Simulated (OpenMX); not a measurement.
GaP:

```
Ga P
1.0
     3.84172    0.00000    0.00000
    -1.92086    3.32703    0.00000
     0.00000    0.00000    6.33293
Ga P
2 2
Direct
  0.33333 0.66667 0.00005
  0.66667 0.33333 0.50005
  0.33333 0.66667 0.37395
  0.66667 0.33333 0.87395
```

Measurements of this composition are mostly on another form, of space group No. 216.

Base run:

- Program: OpenMX 3.8.5
- Functional: PBE
- Dispersion: D3(BJ)
- Potentials or basis: OpenMX 2013 PBE set, Ga7.0-s3p2d2, P7.0-s2p2d1f1, grid cutoff 500 Ry
- k mesh: 7 × 7 × 3
- Occupations: fermi-dirac, width 0.05 eV
- Spin: no spin polarisation

Its results: band gap on the k mesh 1.41 eV, direct; pressure 1.5 GPa; largest force 0.011 eV/Å.

The run is repeated on the same cell with these changes: dispersion from D3(BJ) to D3. What comes out?

Band gap on the k mesh 1.41 eV, direct; pressure 2.6 GPa; largest force 0.015 eV/Å.

Caveats: an odd mesh through Γ misses points on the zone boundary, where band edges often lie; the basis of atomic orbitals isn't converged, which shifts pressures, moduli and gaps.

Wall time of the runs with 4 atoms in the input: PBE+D3(BJ) single point, 2.3 min; PBE+D3 single point, 2.3 min. They ran on one thread of Arm Neoverse V2. The times give a sense of scale, and aren't a controlled comparison. The hosts were shared with other jobs.
